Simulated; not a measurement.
Molecular dynamics on a 2×2×1 supercell (32 atoms) of CaTiN2 (Pmmn), relaxed with r2SCAN. Forces come from r2SCAN: a Nosé-Hoover thermostat at fixed volume, 200 K, steps of 1.5 fs. Classical nuclei, no spin polarisation; a few dozen steps show the first response, not equilibrium.

```yaml
crystal:
  lattice:
    - [7.2738186893, 0.0, 0.0]
    - [0.0, 7.8042315419, 0.0]
    - [0.0, 0.0, 7.5297424163]
  atoms:
    - { symbol: Ca, position: [0.0, 0.25, 0.8497053041] }
    - { symbol: Ca, position: [0.25, 0.0, 0.1502946959] }
    - { symbol: Ti, position: [0.0, 0.25, 0.4074256552] }
    - { symbol: Ti, position: [0.25, 0.0, 0.5925743448] }
    - { symbol: "N", position: [0.25, 0.25, 0.5242280031] }
    - { symbol: "N", position: [0.0, 0.0, 0.4757719969] }
    - { symbol: "N", position: [0.0, 0.25, 0.1638181589] }
    - { symbol: "N", position: [0.25, 0.0, 0.8361818411] }
    - { symbol: Ca, position: [0.0, 0.75, 0.8497053041] }
    - { symbol: Ca, position: [0.25, 0.5, 0.1502946959] }
    - { symbol: Ti, position: [0.0, 0.75, 0.4074256552] }
    - { symbol: Ti, position: [0.25, 0.5, 0.5925743448] }
    - { symbol: "N", position: [0.25, 0.75, 0.5242280031] }
    - { symbol: "N", position: [0.0, 0.5, 0.4757719969] }
    - { symbol: "N", position: [0.0, 0.75, 0.1638181589] }
    - { symbol: "N", position: [0.25, 0.5, 0.8361818411] }
    - { symbol: Ca, position: [0.5, 0.25, 0.8497053041] }
    - { symbol: Ca, position: [0.75, 0.0, 0.1502946959] }
    - { symbol: Ti, position: [0.5, 0.25, 0.4074256552] }
    - { symbol: Ti, position: [0.75, 0.0, 0.5925743448] }
    - { symbol: "N", position: [0.75, 0.25, 0.5242280031] }
    - { symbol: "N", position: [0.5, 0.0, 0.4757719969] }
    - { symbol: "N", position: [0.5, 0.25, 0.1638181589] }
    - { symbol: "N", position: [0.75, 0.0, 0.8361818411] }
    - { symbol: Ca, position: [0.5, 0.75, 0.8497053041] }
    - { symbol: Ca, position: [0.75, 0.5, 0.1502946959] }
    - { symbol: Ti, position: [0.5, 0.75, 0.4074256552] }
    - { symbol: Ti, position: [0.75, 0.5, 0.5925743448] }
    - { symbol: "N", position: [0.75, 0.75, 0.5242280031] }
    - { symbol: "N", position: [0.5, 0.5, 0.4757719969] }
    - { symbol: "N", position: [0.5, 0.75, 0.1638181589] }
    - { symbol: "N", position: [0.75, 0.5, 0.8361818411] }
kpoints:
  mp_grid: { grid: [2, 2, 2] }
hamiltonian:
  xc: r2scan
scf:
  occupations: { method: fermi_dirac, width: 0.02 }
md:
  ensemble: nvt_nose_hoover
  temperature: 200
  timestep: 1.5
  n_steps: 20
  initial_velocities: maxwell_boltzmann
  seed: 2660
```

Command: `dft run input.yaml --threads 4 --pin off --max-ram 4608MiB --backend cpu --events-out ev --progress --plain --runs-dir out`. It ended after 7.6 min on 4 threads of Arm Neoverse N1, with other jobs on the host; peak host memory 3.1 GiB.

```tsv
step	t (fs)	T (K)	free energy F from step 0 (meV/atom)	kinetic energy (meV/atom)	largest force (eV/Å)
0	0	200	0.0	25.0	0.03
1	1.5	197	0.4	24.7	0.28
2	3	189	1.4	23.7	0.56
3	4.5	177	2.9	22.1	0.83
4	6	161	4.9	20.2	1.07
5	7.5	145	6.9	18.2	1.28
6	9	129	9.0	16.2	1.45
7	10.5	115	10.7	14.4	1.56
8	12	104	12.1	13.0	1.63
9	13.5	97	13.1	12.1	1.64
10	15	92	13.6	11.6	1.61
11	16.5	91	13.8	11.3	1.54
12	18	91	13.8	11.3	1.43
13	19.5	91	13.8	11.4	1.43
14	21	92	13.7	11.5	1.41
15	22.5	91	13.8	11.4	1.38
```

The temperature starts at 200 K, is lowest at step 12 (91 K, 18 fs) and ends at 91 K. The thermostat hasn't had time to restore it. The atoms start on their lattice sites with kinetic energy alone, so much of it first passes into potential energy. By the last step the atoms have moved 0.07 Å in the root mean square, the drift of the whole cell taken out, 0.15 Å at most. The job's limit cut the run after 15 of 20 steps.

Positions (Å) and forces (eV/Å) at step 15:
```
Ca  -0.081   1.929   6.405     0.100   0.097  -0.091
Ca   1.820  -0.089   1.152     0.117   0.384   0.110
Ti  -0.028   1.961   3.021     0.140   0.219   0.082
Ti   1.823   0.028   4.503     0.026  -0.389  -0.938
N    1.825   1.942   3.889    -0.183   0.149   0.180
N   -0.026   0.042   3.509     0.169  -0.226   0.261
N   -0.091   1.990   1.186     0.312  -0.090   0.426
N    1.791  -0.047   6.330     0.041   0.278  -0.286
Ca   0.023   5.858   6.405    -0.015  -0.137  -0.132
Ca   1.882   3.937   1.128    -0.439  -0.188  -0.115
Ti  -0.011   5.896   3.073     0.236  -0.634  -0.309
Ti   1.799   3.852   4.412    -0.197   0.818   0.676
N    1.766   5.871   3.944     0.403   0.036  -0.065
N   -0.048   3.918   3.537     0.417  -0.098   0.052
N    0.008   5.861   1.225    -0.030   0.067   0.120
N    1.835   3.929   6.253     0.024  -0.253   0.109
Ca   3.623   2.008   6.462     0.193  -0.341  -0.251
Ca   5.491  -0.040   1.152    -0.220   0.291  -0.330
Ti   3.716   1.954   3.082    -1.170  -0.509  -0.528
Ti   5.455  -0.021   4.437    -0.350   0.783   0.567
N    5.441   2.004   3.962     0.474  -0.505   0.092
N    3.642  -0.007   3.580    -0.230   0.002   0.146
N    3.725   1.836   1.242    -0.165   0.633   0.254
N    5.443   0.089   6.272     0.134  -0.445   0.086
Ca   3.635   5.823   6.414     0.030   0.099  -0.309
Ca   5.514   3.909   1.152     0.090  -0.011  -0.100
Ti   3.601   5.815   3.055     0.158   0.977   0.703
Ti   5.455   3.935   4.470     0.164   0.067   0.166
N    5.456   5.879   3.958    -0.267  -0.282  -0.119
N    3.622   3.942   3.597     0.030  -0.669  -0.217
N    3.578   5.795   1.231     0.103   0.069  -0.072
N    5.469   3.978   6.313    -0.097  -0.191  -0.168
```
